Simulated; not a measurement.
**EuAl4: single point with PBE**

EuAl4:

```
CELL_PARAMETERS angstrom
-2.16794 2.16794 5.59596
2.16794 -2.16794 5.59596
2.16794 2.16794 -5.59596
ATOMIC_POSITIONS crystal
Eu 0.00000 0.00000 0.00000
Al 0.38578 0.38578 0.00000
Al 0.61422 0.61422 0.00000
Al 0.25000 0.75000 0.50000
Al 0.75000 0.25000 0.50000
```

The cell is a database's computed one.

```json
{
  "Program": "unnamed code",
  "Task": "single point",
  "Functional": "PBE",
  "Potentials or basis": "built-in PAW",
  "Cutoff": "420 eV (not typed: the program's choice for these potentials)",
  "k mesh": "7 × 7 × 7",
  "Occupations": "fermi-dirac, width 0.05 eV",
  "Spin": "collinear spin, program default start",
  "Fixed moment": "0 μB"
}
```

```
Pressure        : -2.2 GPa
Largest force   : 0.260 eV/Å
Net moment      : 0.00 μB per cell
Absolute moment : 0.00 μB per cell
```

Forces in eV/Å, atoms in the order of the input:
```
Eu   0.000  0.000  0.000
Al   0.000  0.000  0.260
Al   0.000  0.000 -0.260
Al   0.000  0.000  0.000
Al   0.000  0.000  0.000
```

Stress tensor (GPa, compression positive):
```
-2.45  0.00  0.00
 0.00 -2.45  0.00
 0.00  0.00 -1.70
```

Wall time 9.4 s on 2 threads of Arm Neoverse V1 (shared host), peak memory 0.38 GiB.

Caveat: the total moment is fixed, so each spin has its own Fermi level; the thresholds are loose for stress. The state reached can hang on the start; a lower one may exist.
